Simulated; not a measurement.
Here is a calculation.

File input.yaml:

```yaml
crystal:
  lattice:
    - [3.807, 0.0, 0.0]
    - [0.0, 3.807, 0.0]
    - [0.0, 0.0, 3.807]
  atoms:
    - { symbol: Cu, position: [0.0, 0.0, 0.5] }
    - { symbol: Cu, position: [0.0, 0.5, 0.0] }
    - { symbol: Cu, position: [0.5, 0.0, 0.0] }
    - { symbol: "N", position: [0.0, 0.0, 0.0] }
hamiltonian:
  xc: hse06
  pseudopotentials: { kind: paw }
kpoints:
  mp_grid: { grid: [4, 4, 4] }
  band_path:
    path:
      - [[0.0, 0.0, 0.0], [0.0, 0.5, 0.0], [0.5, 0.5, 0.0], [0.0, 0.0, 0.0], [0.5, 0.5, 0.5], [0.0, 0.5, 0.0]]
      - [[0.5, 0.5, 0.0], [0.5, 0.5, 0.5]]
    npoints: 4
scf:
  occupations: { method: fermi_dirac, width: 0.05 }
  n_extra_bands: 10
output:
  forces: true
  stress: true
  eigenvalues: true
  fatbands: false
  write_density: true
  write_potential: true
  elf: true
  volumetric_format: npy
```

Potentials or basis: built-in PAW.

The run is started by

```bash
$ dft run input.yaml --threads 2 --pin off --max-ram 5632MiB --backend cpu --events-out ev --progress --plain --runs-dir out
```

(1) Estimate the pressure.

(2) Predict the band gap along the path.

(3) Estimate the band gap on the k mesh.

## Answers

(1) 1.6 GPa.

(2) 0.94 eV, indirect (least direct gap 1.66 eV).

(3) 0.94 eV, indirect (least direct gap 1.66 eV).

Caveat: the pressure holds a Pulay correction of +0.4 GPa for the finite cutoff; the PAW data sets come from PBE, with cores solved anew for the run's functional, which leaves a small shift of forces and pressure; the thresholds are loose for stress.

Timing: the HSE06 band structure behind this (4 atoms in its input) took 7.8 min (wall time) on 2 threads of Intel Xeon at 2.5 GHz (Skylake/Cascade Lake), with a peak memory of 0.87 GiB. The host was shared with other jobs. The program was a development build.
